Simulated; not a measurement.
## TlBi$_{2}$ at several levels of theory

One geometry, relaxed with PBE, and single points on it; plane waves with PAW potentials, scalar-relativistic unless the row names spin-orbit coupling. No spin polarisation. Meshes are on the primitive cell of 3 atoms. Gaps are the least over mesh and band path; pressure is positive in compression. Smearing is Gaussian, 0.10 eV.

```
Tl Bi
1.0
     5.76528    0.00000    0.00000
    -2.88264    4.99288    0.00000
     0.00000    0.00000    3.39547
Tl Bi
1 2
Direct
  0.00000 0.00000 0.00000
  0.66667 0.33333 0.50000
  0.33333 0.66667 0.50000
```

```json
{"level": "PBE", "cutoff (eV)": "420", "k mesh": "9×9×12", "gap (eV)": "0", "pressure (GPa)": "0.0", "rough cost with bands (core-min)": "0.8"}
{"level": "r2SCAN", "cutoff (eV)": "500", "k mesh": "9×9×12", "gap (eV)": "0", "pressure (GPa)": "-0.7", "rough cost with bands (core-min)": "1.5"}
{"level": "PBE with spin-orbit coupling", "cutoff (eV)": "420", "k mesh": "9×9×12", "gap (eV)": "0", "pressure (GPa)": "0.8", "rough cost with bands (core-min)": "2.5"}
{"level": "PBEsol", "cutoff (eV)": "420", "k mesh": "9×9×12", "gap (eV)": "0", "pressure (GPa)": "-2.6", "rough cost with bands (core-min)": "0.8"}
```

Spin-orbit coupling is left out except in a row that names it, which matters for the bands of heavy elements.